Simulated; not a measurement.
# InAs (P1): convergence with wavefunction cutoff

Aim: find how far wavefunction cutoff must go before the results for InAs settle, at PBE. This setting moves, with any that are tied to it; all else stays.

Program: an electronic-structure code. These are calculated values, not measurements. Logs are shortened: lines on timing, memory, paths and dates and some standing lists are left out, and cuts for length are marked.

### Step 1. The cell of the first run

The typed cell holds 2 atoms: a = 4.069 Å, b = 4.069 Å, c = 4.069 Å, α = 60.00°, β = 60.00°, γ = 60.00°.

The cell comes from a database or a generator and needn't be the stable form of this composition.

The cell isn't the ideal one: atoms moved at random, drawn with an rms of 0.05 Å.

### Step 2. With wavefunction cutoff 400 eV

File input.yaml:

```yaml
crystal:
  lattice:
    - [0.0, 2.877304, 2.877304]
    - [2.877304, 0.0, 2.877304]
    - [2.877304, 2.877304, 0.0]
  atoms:
    - { symbol: In, position: [0.509255, 0.506849, 0.491169] }
    - { symbol: As, position: [0.014431, 0.000441, -0.003208] }
hamiltonian:
  xc: pbe
  pseudopotentials: { kind: paw, level: accurate }
kpoints:
  mp_grid: { grid: [6, 6, 6] }
scf:
  occupations: { method: methfessel_paxton, width: 0.05 }
output:
  forces: true
  stress: true
  eigenvalues: true
basis:
  ecutwfc: "400 eV"
```

Potentials or basis: built-in PAW earlier set.

Run with:

```
$ dft run input.yaml --threads 2 --pin off --max-ram 5632MiB --backend cpu --events-out ev --progress --plain --runs-dir out
```

It took 4.6 s on 2 threads of Arm Neoverse V2, shared host; peak memory 0.42 GiB.

What came out:

- Free energy: -13822.2891 eV
- Pressure: -0.1 GPa
- Largest force: 0.068 eV/Å
- Band gap on the k mesh: none (metal or under the smearing width)

### Step 3. With wavefunction cutoff 500 eV

Changes to input.yaml since step 2:

```diff
@@ -20,2 +20,2 @@
 basis:
-  ecutwfc: "400 eV"
+  ecutwfc: "500 eV"
```

Potentials or basis: built-in PAW earlier set.

Run with:

```
$ dft run input.yaml --threads 2 --pin off --max-ram 5632MiB --backend cpu --events-out ev --progress --plain --runs-dir out
```

It took 6.5 s on 2 threads of Arm Neoverse V2, shared host; peak memory 0.46 GiB.

Results:

| Quantity | Value |
| --- | --- |
| Free energy | -13823.1566 eV |
| Pressure | 0.0 GPa |
| Largest force | 0.066 eV/Å |
| Band gap on the k mesh | none (metal or under the smearing width) |

### Step 4. With wavefunction cutoff 600 eV

Changes to input.yaml since step 3:

```diff
@@ -20,2 +20,2 @@
 basis:
-  ecutwfc: "500 eV"
+  ecutwfc: "600 eV"
```

Run with:

```
$ dft run input.yaml --threads 2 --pin off --max-ram 5632MiB --backend cpu --events-out ev --progress --plain --runs-dir out
```

Wall time 8.3 s (2 threads of Arm Neoverse V2, shared host); peak memory 0.45 GiB.

Results:

| Property | Result |
| --- | --- |
| Free energy | -13823.2059 eV |
| Pressure | 0.0 GPa |
| Largest force | 0.066 eV/Å |
| Band gap on the k mesh | none (metal or under the smearing width) |

### Step 5. With wavefunction cutoff 700 eV

Changes to input.yaml since step 4:

```diff
@@ -20,2 +20,2 @@
 basis:
-  ecutwfc: "600 eV"
+  ecutwfc: "700 eV"
```

Run with:

```
$ dft run input.yaml --threads 2 --pin off --max-ram 5632MiB --backend cpu --events-out ev --progress --plain --runs-dir out
```

Wall time 9.3 s (2 threads of Arm Neoverse V2, shared host); peak memory 0.49 GiB.

What came out:

| Quantity | Value |
| --- | --- |
| Free energy | -13823.2067 eV |
| Pressure | 0.0 GPa |
| Largest force | 0.066 eV/Å |
| Band gap on the k mesh | none (metal or under the smearing width) |

### Step 6. With wavefunction cutoff 850 eV

Changes to input.yaml since step 5:

```diff
@@ -20,2 +20,2 @@
 basis:
-  ecutwfc: "700 eV"
+  ecutwfc: "850 eV"
```

Potentials or basis: built-in PAW earlier set.

Run with:

```
$ dft run input.yaml --threads 2 --pin off --max-ram 5632MiB --backend cpu --events-out ev --progress --plain --runs-dir out
```

It took 11 s on 2 threads of Arm Neoverse V2, shared host; peak memory 0.56 GiB.

The run converged. Its results:

```yaml
Free_energy: -13823.2070 eV
Pressure: 0.0 GPa
Largest_force: 0.066 eV/Å
Band_gap_on_the_k_mesh: none (metal or under the smearing width)
```

### Step 7. With wavefunction cutoff 1000 eV

Changes to input.yaml since step 6:

```diff
@@ -20,2 +20,2 @@
 basis:
-  ecutwfc: "850 eV"
+  ecutwfc: "1000 eV"
```

Run with:

```
$ dft run input.yaml --threads 2 --pin off --max-ram 5632MiB --backend cpu --events-out ev --progress --plain --runs-dir out
```

Wall time 13 s (2 threads of Arm Neoverse V2, shared host); peak memory 0.65 GiB.

The run converged. Its results:

| Quantity | Value |
| --- | --- |
| Free energy | -13823.2071 eV |
| Pressure | 0.0 GPa |
| Largest force | 0.066 eV/Å |
| Band gap on the k mesh | none (metal or under the smearing width) |

### Step 8. With wavefunction cutoff 1200 eV

Changes to input.yaml since step 7:

```diff
@@ -20,2 +20,2 @@
 basis:
-  ecutwfc: "1000 eV"
+  ecutwfc: "1200 eV"
```

Run with:

```
$ dft run input.yaml --threads 2 --pin off --max-ram 5632MiB --backend cpu --events-out ev --progress --plain --runs-dir out
```

Run time: 16 s. Hardware: 2 threads of Arm Neoverse V2, shared host; peak memory 0.76 GiB.

It converged, with:

| Quantity | Value |
| --- | --- |
| Free energy | -13823.2072 eV |
| Pressure | 0.0 GPa |
| Largest force | 0.066 eV/Å |
| Band gap on the k mesh | none (metal or under the smearing width) |

### Step 9. With wavefunction cutoff 1400 eV

Changes to input.yaml since step 8:

```diff
@@ -20,2 +20,2 @@
 basis:
-  ecutwfc: "1200 eV"
+  ecutwfc: "1400 eV"
```

Potentials or basis: built-in PAW earlier set.

Run with:

```
$ dft run input.yaml --threads 2 --pin off --max-ram 5632MiB --backend cpu --events-out ev --progress --plain --runs-dir out
```

It took 23 s on 2 threads of Arm Neoverse V2, shared host; peak memory 0.88 GiB.

Results (log left out):

- Free energy: -13823.2073 eV
- Pressure: 0.0 GPa
- Largest force: 0.066 eV/Å
- Band gap on the k mesh: none (metal or under the smearing width)

### Step 10. With wavefunction cutoff 1700 eV

Changes to input.yaml since step 9:

```diff
@@ -20,2 +20,2 @@
 basis:
-  ecutwfc: "1400 eV"
+  ecutwfc: "1700 eV"
```

Potentials or basis: built-in PAW earlier set.

Run with:

```
$ dft run input.yaml --threads 2 --pin off --max-ram 5632MiB --backend cpu --events-out ev --progress --plain --runs-dir out
```

Standard output:

```text
Warning: RAYON_NUM_THREADS=2 ignored (pool sized by the plan → 2); use --threads N
Engine: dft, aarch64-unknown-linux-gnu
Pseudopotentials: kind: paw, level: accurate
Pseudopotential: In, paw, valence charge 21, recommended cutoff 620 eV (normal), In.paw#accurate
Pseudopotential: As, paw, valence charge 15, recommended cutoff 580 eV (normal), As.paw#accurate
Functional definition: PBE
  parameter kappa = 0.804
  parameter beta = 0.06672455060314922
  exchange = pbe_x(kappa = kappa, mu = beta*pi^2/3)
  correlation = pbe_c(beta = beta)
Crystal: 2 atoms, lattice volume = 47.642 Å³
Basis set: ecut = 1700 eV, 7631 PW (Γ), exchange–correlation on 120×120×120 points (8 copies of the dense FFT grid, shifted against one another)
Bands: 22, of which v1, the nominal top of the filled ones, is band 18 counted from 1 (17 counted from 0)
Symmetry: 1 space group operations
Space group: P1 (ITA 1), of the structure as read, at distance tolerance 3.6e-5 Å
k-points: 112 of 216 (time reversal used)
Non-local potential: In, projectors of the file, l = 0: 3, l = 1: 3, l = 2: 3, l = 3: 2
Non-local potential: As, projectors of the file, l = 0: 3, l = 1: 3, l = 2: 3, l = 3: 2, l = 4: 1
PAW form: soft (Blöchl's): semilocal exchange-correlation on the pseudo side does not see the compensation charge
PAW one-centre angular grid: In, 590 points (default); XC on 64 Gauss nodes
PAW one-centre angular grid: As, 590 points (default); XC on 64 Gauss nodes
Initial density: superposition of atomic densities (chi_scale 0.1, normalization cell, long waves kept (reshape's long-wave potential 0.00 eV rms))
Initial wavefunctions: pseudopotential atomic-orbital guess
Functional: x = pbe(κ = 0.804, μ = 0.2195149727645171), c = pbe(β = 0.06672455060314922)
SCF iter   1: F=—  HF=-13823.290936 eV  |F-HF|=—  |Δ(HF+E_count)|=         —  Δρ=2.88e-2  dr2=2.47e-1  ethr=3.10e-3  ⟨swp⟩=5.0  Hψ=10937  notcnv=0
preconditioner: auto → none  [insulator: Δε(μ)=0.055 eV  Ē_g=14.788 eV  σ=0.050 eV  W_gap=0.77  n_scr=14 (ndim 8)  ℏωp=22.8 eV  f_vac=0.000  D(μ)=3.27/eV (n_scr^D=26)  ε∞_Penn≈3.4]
SCF iter   2: F=—  HF=-13823.214297 eV  |F-HF|=—  |Δ(HF+E_count)|=   7.66e-2  S|Δr|=    0.00e0  Δρ=9.24e-3  dr2=3.37e-2  ethr=6.87e-4  ⟨swp⟩=2.0  Hψ=5370  notcnv=0  defer=6
SCF iter   3: F=—  HF=-13823.207728 eV  |F-HF|=—  |Δ(HF+E_count)|=   6.57e-3  S|Δr|=    0.00e0  Δρ=4.31e-3  dr2=5.87e-3  ethr=9.35e-5  ⟨swp⟩=3.0  Hψ=4468  notcnv=0  defer=6
SCF iter   4: F=—  HF=-13823.207360 eV  |F-HF|=—  |Δ(HF+E_count)|=   3.68e-4  S|Δr|=    0.00e0  Δρ=6.34e-4  dr2=1.14e-4  ethr=1.63e-5  ⟨swp⟩=2.0  Hψ=4257  notcnv=0  defer=6
SCF iter   5: F=—  HF=-13823.207425 eV  |F-HF|=—  |Δ(HF+E_count)|=   6.50e-5  S|Δr|=    0.00e0  Δρ=2.37e-4  dr2=1.27e-5  ethr=3.17e-7  ⟨swp⟩=2.0  Hψ=4353  notcnv=0  defer=6
SCF iter   6: F=—  HF=-13823.207412 eV  |F-HF|=—  |Δ(HF+E_count)|=   1.28e-5  S|Δr|=    0.00e0  Δρ=5.57e-5  dr2=1.09e-6  ethr=3.54e-8  ⟨swp⟩=3.0  Hψ=4479  notcnv=0  defer=6
SCF iter   7: F=-13823.207412 eV  HF=-13823.207412 eV  |F-HF|=3.95e-9  |Δ(HF+E_count)|=   3.75e-7  S|Δr|=    0.00e0  Δρ=4.84e-6  dr2=5.26e-9  ethr=2.78e-10  ⟨swp⟩=6.9  Hψ=12088  notcnv=0
SCF 1 converged in 7 iterations: F = -13823.207412 eV  dr2 = 5.26e-9
SCF converged after 7 iterations
Stability not checked: this state was not tested for a lower state beside it, because cold or Methfessel-Paxton smearing, or corrected tetrahedra, fill the levels in a way that the test cannot read (fill_not_monotonic; see scf.lower_state_search)
Free energy (F): -13823.207412 eV
Harris-Foulkes:  -13823.207412 eV  (|F-HF|=3.95e-9)
Internal energy: -13823.206452 eV  (E = F + TS)
E sigma→0 (E₀):  -13823.207172 eV
Entropy (-TS):   -0.000960 eV (-0.480 meV/atom)
Fermi energy:    10.774370 eV
Step filling:    the computed levels leave a gap of 0.0000 eV = 0.0 smearing widths at the electron count; against every level under it full and every level over it empty, smearing changes F+E_penalty+E_count by -0.191 meV and its σ→0 estimate by +0.049 meV
--- Per-component energies (eV) ---
  E_band       = -817.417024
  E_kinetic    = 644.176311
  E_local      = -8238.471443  (includes V_loc(G=0)·N_el)
  E_nonlocal   = 2098.816873
  E_hartree    = 2934.302683
  E_xc         = -909.469710
  E_vxc        = -302.234916  (∫ρ·V_xc dr)
  E_paw        = -5673.429660  (= ΣΔE_a, less E_core_relax)
  E_vpaw       = -888.309895  (= ΣTr[D̂ρ^β], less what the cores' own moments, if any, meet on the grid)
  E_core_relax = -0.000022  (the energy of the cores' relaxation)
  E_aug_tail   = 0.000002  (compensation charges beyond the density's cutoff)
  E_ewald      = -4679.131487
  E_smearing   = -0.000960  (= −TS)
  E_closure    = -0.000000  (closes the sum)
  Σ components = -13823.207412   (vs F -13823.207412, Δ=0.00e0)
--- Forces (eV/Å), atoms counted from 1 ---
  atom   1  In    -0.00474126     0.06575079    -0.00744138
  atom   2  As     0.00474125    -0.06575161     0.00744153
  max |Σ_I F_I| component: 8.12e-7 eV/Å
--- Stress (GPa, compression-positive) ---
       -0.076978       0.001555      -0.000176
        0.001555       0.031942       0.002441
       -0.000176       0.002441      -0.076136
  P = ⅓ Tr σ = -0.0404 GPa (-0.404 kbar)
--- Band table (eV; the first three rows and the last of 112) ---
  k-point 0: bands = ["-104.4618", "-62.9364", "-62.9364", "-62.9362", "-24.3689", "-24.3685", "-24.3633", "-24.3630", "-24.3630", "-3.5530", "-3.5527", "-3.5343", "-3.5343", "-3.5342", "-1.3363", "10.1003", "10.5632", "10.5646", "10.5647", "17.9242", "17.9252", "17.9570"]
  k-point 1: bands = ["-104.4618", "-62.9364", "-62.9364", "-62.9362", "-24.3688", "-24.3684", "-24.3632", "-24.3629", "-24.3628", "-3.5645", "-3.5642", "-3.5348", "-3.5219", "-3.5219", "-1.0412", "7.7477", "10.6138", "10.6152", "12.4051", "16.3498", "16.5151", "16.5230"]
  k-point 2: bands = ["-104.4618", "-62.9365", "-62.9364", "-62.9362", "-24.3686", "-24.3682", "-24.3629", "-24.3625", "-24.3624", "-3.5905", "-3.5900", "-3.5380", "-3.4940", "-3.4939", "-0.2640", "5.4075", "10.7903", "10.7923", "12.9907", "14.7663", "14.7706", "15.4273"]
  k-point 111: bands = ["-104.4618", "-62.9366", "-62.9364", "-62.9363", "-24.3686", "-24.3682", "-24.3628", "-24.3624", "-24.3622", "-3.6036", "-3.6031", "-3.5402", "-3.4797", "-3.4797", "0.3249", "4.2649", "10.9396", "10.9422", "12.8948", "14.0467", "14.0500", "15.1651"]
```

Wall time 29 s (2 threads of Arm Neoverse V2, shared host); peak memory 1.1 GiB.

Results:

| Property | Result |
| --- | --- |
| Free energy | -13823.2074 eV |
| Pressure | 0.0 GPa |
| Largest force | 0.066 eV/Å |
| Band gap on the k mesh | none (metal or under the smearing width) |

### Step 11. Summary

```csv
wavefunction cutoff,"energy less the tightest run, at zero smearing (meV/atom)",pressure (GPa),SCF cycles,CPU time (s),peak memory (GiB)
400 eV,459.16,-0.09,7,8.9,0.42
500 eV,25.42,-0.04,7,13,0.46
600 eV,0.75,-0.04,7,16,0.45
700 eV,0.33,-0.04,7,18,0.49
850 eV,0.23,-0.04,7,23,0.56
1000 eV,0.15,-0.04,7,26,0.65
1200 eV,0.11,-0.04,7,33,0.76
1400 eV,0.05,-0.04,7,45,0.88
1700 eV,0.00,-0.04,7,58,1.1
```

Against the tightest run, the energy stays within 1 meV/atom from 600 eV on; the pressure stays within 0.1 GPa from 400 eV on. The tightest run that finished is the yardstick and may itself not be fully converged.
